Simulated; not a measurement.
**La7Ge8Pd8: what a change of crystal.symmetry, kpoints.mp_grid.shift does**

Computed with a plane-wave PAW code (scalar-relativistic, PAW set soft_2): PBEsol, no spin polarisation, 420 eV cutoff, k-mesh 3×3×3. These are the settings of the reference run.

Cell:

```
cell
1.0
    -5.2224   -4.4698   -5.5208
     5.2224   -4.4698    5.5208
    -5.2404    4.4698    5.5422
Ge La Pd
8 7 8
Direct
  0.6361 0.2918 0.4298
  0.8770 0.0333 0.9295
  0.3944 0.5508 0.9298
  0.1534 0.8098 0.4651
  0.3718 0.7106 0.5842
  0.6042 0.4461 0.0599
  0.1120 0.9539 0.0598
  0.8490 0.1812 0.5322
  0.8946 0.3505 0.2352
  0.3829 0.8390 0.2353
  0.1382 0.1033 0.7432
  0.3767 0.4184 0.2968
  0.6201 0.1742 0.7599
  0.0839 0.6379 0.7598
  0.8557 0.8877 0.2451
  0.0817 0.3901 0.9737
  0.3080 0.1217 0.4383
  0.8147 0.6283 0.4382
  0.5558 0.8831 0.9407
  0.9320 0.6109 0.0447
  0.1912 0.3742 0.5605
  0.6845 0.8674 0.5605
  0.4310 0.1131 0.0459
```

The reference run of this cell is solved again as a single point with these keys changed:

| key | reference run | changed run |
| --- | --- | --- |
| crystal.symmetry | not typed | {detect: false} |
| kpoints.mp_grid.shift | [0.0, 0.0, 0.0] | [0.5, 0.5, 0.5] |

**Question.** How far do the results move?

**Answer.** 

```
                                    quantity  reference run  changed run
energy, changed less reference (meV an atom)              0         -0.7
                        largest force (eV/Å)           0.01         0.08
                        gap on the mesh (eV)           0.00         0.00
```

The results hardly move, so these settings together matter little here. It took 10 iterations from the trained starting density.

Caveats: a single point, atoms not relaxed again.

Time and hardware: 4 timed runs behind this (inputs of 6 to 24 atoms) took 16 s to 4.1 min of wall time each, on 8 threads of Arm Neoverse V2. Of these: PBEsol single point (24 atoms), 16 s; PBEsol cell relaxation (6 atoms), 60 s; PBEsol relaxation (23 atoms), 4.1 min. Launch command: `dft run input.yaml --threads 8 --pin off --max-ram 14336MiB --backend cpu --events-out ev --progress --plain --runs-dir out`. The times give a sense of scale, and aren't a controlled comparison. The hosts were shared with other jobs. The program was a development build.
